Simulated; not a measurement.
The system is CaGe2Pd2.

```
Pd Ge Ca
1.0
    -2.15458    2.15458    5.05605
     2.15458   -2.15458    5.05605
     2.15458    2.15458   -5.05605
Pd Ge Ca
2 2 1
Cartesian
  2.1546 0.0000 2.5280
  0.0000 2.1546 2.5280
  0.0000 0.0000 6.3078
  0.0000 0.0000 3.8043
  0.0000 0.0000 0.0000
```

The cell is a database's computed one.

Program: an electronic-structure code. Alike in all runs: task band structure; potentials or basis built-in PAW; cell as given; cutoff (eV) 420; smearing fermi-dirac 0.05 eV.

Problem. Order these runs on this cell by their pressure, lowest first.
A. level PBEsol; spin SOC, no magnetisation; k mesh 7 × 7 × 7
B. level BLYP; spin off; k mesh 9 × 9 × 9
C. level RPBE; spin off; k mesh 9 × 9 × 9
D. level LDA; spin SOC, no magnetisation; k mesh 7 × 7 × 7

Solution. D (-5.4 GPa), A (-2.1 GPa), C (5.4 GPa), B (7.9 GPa).

Caveats: the PAW data sets come from PBE, with cores solved anew for the run's functional, which leaves a small shift of forces and pressure.

Cost: 4 timed runs behind this (inputs of 5 atoms) took 9.7 s to 1.9 min of wall time each, on 2 threads of Intel Xeon 6975P-C (Granite Rapids). The hosts were shared, and the program was a development build.
